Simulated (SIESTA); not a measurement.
The system is TaRu.

```
CELL_PARAMETERS angstrom
3.18700 0.00000 0.00000
0.00000 3.18700 0.00000
0.00000 0.00000 3.18700
ATOMIC_POSITIONS crystal
Ta 0.50000 0.50000 0.50000
Ru 0.00000 0.00000 0.00000
```

Base run:

* Program: SIESTA 5.4.2
* Functional: PBEsol
* Potentials or basis: PseudoDojo 0.4 standard (PBEsol files)
* Basis: DZ (energy shift 0.003 Ry; two zetas on semicore shells)
* Grid cutoff: 800 Ry
* Energy shift: 0.003 Ry
* k mesh: 8 × 8 × 8
* Occupations: fermi-dirac, width 0.05 eV
* Spin: no spin polarisation

Its results: band gap on the k mesh none (metal or under the smearing width); pressure -11.4 GPa.

Question: After a change of settings the same cell gave: band gap on the k mesh none (metal or under the smearing width); pressure -15.4 GPa. Which change was it?
A. basis from DZ (energy shift 0.003 Ry; two zetas on semicore shells) to SZP (energy shift 0.003 Ry)
B. basis from DZ (energy shift 0.003 Ry; two zetas on semicore shells) to SZ (energy shift 0.003 Ry)
C. basis from DZ (energy shift 0.003 Ry; two zetas on semicore shells) to TZP (energy shift 0.003 Ry; two zetas on semicore shells)
D. basis from DZ (energy shift 0.003 Ry; two zetas on semicore shells) to DZP (energy shift 0.003 Ry; two zetas on semicore shells)

Answer: B.

Caveats: the basis has no polarisation orbitals; short orbitals over semicore shells can move pressures by several GPa; spin-orbit coupling is left out, which moves the levels of the heavy elements; the basis of atomic orbitals isn't converged, which shifts pressures, moduli and gaps.

Timing: 6 timed runs behind this (PBEsol band structure; inputs of 2 atoms) needed 27 s to 3.2 min of wall time each (median 86 s), on one thread of Arm Neoverse V1. Launch command of the longest: `siesta < TaRu.fdf > TaRu.out 2>&1`. The hosts were shared with other jobs, which can slow a run.
